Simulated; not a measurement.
Nb₃Os: reading a single point

```
CELL_PARAMETERS angstrom
5.17070 0.00000 0.00000
0.00000 5.17070 0.00000
0.00000 0.00000 5.17070
ATOMIC_POSITIONS crystal
Nb 0.25000 0.00000 0.50000
Nb 0.50000 0.75000 0.00000
Nb 0.75000 0.00000 0.50000
Nb 0.50000 0.25000 0.00000
Nb 0.00000 0.50000 0.75000
Nb 0.00000 0.50000 0.25000
Os 0.00000 0.00000 0.00000
Os 0.50000 0.50000 0.50000
```

Single point with r2SCAN, no spin polarisation. Cutoff 500 eV, PAW datasets, 7×7×7 Γ-centred k mesh, fermi-dirac filling (width 0.1 eV).

Problem. How is the charge shared?

Solution. Bader charges in e: Nb +0.73, Os -2.18. In the mean Nb gives up most and Os takes most.

Problem. Is there a gap?

Solution. It is a metal, with about 5.1 states/eV a cell as the mean within 0.25 eV of the Fermi level, mostly Nb d (70 %) and Os d (15 %).

Problem. Is it stable against the elements?

Solution. -0.31 eV an atom against the elements' usual phases (free molecules for gases, crystals otherwise, with no correction for O₂ or N₂), so it is bound against them; other compounds may still compete. Relaxing would lower it.

Problem. Is the cell too large or too small?

Solution. The pressure is -3.3 GPa (compression positive), so with the atoms held at these fractions the cell would first shrink.

Problem. Describe some of the short contacts.

Solution. Nb–Nb at 2.59 Å: least valence density 0.47 e/Å³ and ELF 0.28 there. Nb–Os at 2.89 Å: least valence density 0.32 e/Å³ and ELF 0.32 there. These are pseudo-fields; inside the PAW spheres they differ from the all-electron ones.

Origin: a database entry at a rescaled volume.

Run time: the run behind this (8 atoms in its input) took 79 s of wall time on one thread (processor not recorded). The program was a development build.
